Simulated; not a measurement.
MoSeS, a slab with vacuum:

```
Mo Se S
1.0
     3.24981    0.00000    0.00000
    -1.62490    2.81442    0.00000
     0.00000    0.00000   22.18204
Mo Se S
2 2 2
Direct
  0.66667 0.33333 0.45028
  0.33333 0.66667 0.15159
  0.33333 0.66667 0.37457
  0.33333 0.66667 0.52594
  0.66667 0.33333 0.22068
  0.66667 0.33333 0.08254
```

Base run:

* Program: an electronic-structure code
* Functional: PBEsol
* Potentials or basis: built-in PAW
* Cutoff: 420 eV (not typed: the program's choice for these potentials)
* k mesh: 9 × 9 × 2
* Occupations: fermi-dirac, width 0.05 eV
* Spin: no spin polarisation
* Hubbard terms: Mo d U = 5 eV

Its results: band gap on the k mesh 0.33 eV, direct; largest force 0.198 eV/Å.

The run is repeated on the same cell with these changes: hubbard terms from Mo d U = 5 eV to Mo d U = 8 eV. What comes out?

Band gap on the k mesh 0.05 eV, direct; largest force 0.277 eV/Å.

Caveats: the PAW data sets come from PBE, with cores solved anew for the run's functional, which leaves a small shift of forces and pressure.

Timing: of two timed runs behind this (PBEsol+U band structure; inputs of 6 atoms), the shorter took 53 s of wall time and the longer 60 s, on 2 threads of Arm Neoverse V2. The hosts were shared with other jobs. The program was a development build.
